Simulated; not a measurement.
Input and command of a plane-wave DFT calculation:

```yaml
crystal:
  lattice:
    - [3.8810974678, 0.0, 0.0]
    - [-1.9405487339, 3.3611290017, 0.0]
    - [0.0, 0.0, 6.3938253981]
  atoms:
    - { symbol: Ga, position: [0.6666666667, 0.3333333333, 0.4999503393] }
    - { symbol: Ga, position: [0.3333333333, 0.6666666667, 0.9999503393] }
    - { symbol: P, position: [0.7241429388, 0.3754088848, 0.8740496607] }
    - { symbol: P, position: [0.3333333333, 0.6666666667, 0.3740496607] }
basis:
  ecutwfc: 420
kpoints:
  mp_grid: { grid: [12, 12, 4] }
hamiltonian:
  xc: pbe
scf:
  occupations: { method: gaussian, width: 0.05 }
output:
  forces: true
  stress: true
  eigenvalues: true
```

```bash
dft run input.yaml --threads 2 --pin off --max-ram 5120MiB --backend cpu --events-out ev --progress --plain --runs-dir out
```

Processor: Intel(R) Xeon(R) Processor @ 2.50GHz (Skylake/Cascade Lake), 2 threads, on a host shared with other jobs.

Task: Estimate time, memory and problem size.

Result: About 42 s on 2 threads of Intel(R) Xeon(R) Processor @ 2.50GHz (Skylake/Cascade Lake), on a shared host, peak memory 0.69 GiB. It solves 22 bands at 292 k points (the mesh reduced by the symmetry that the task leaves, which can be less than the crystal's) with about 1665 plane waves, in 7 SCF iterations.
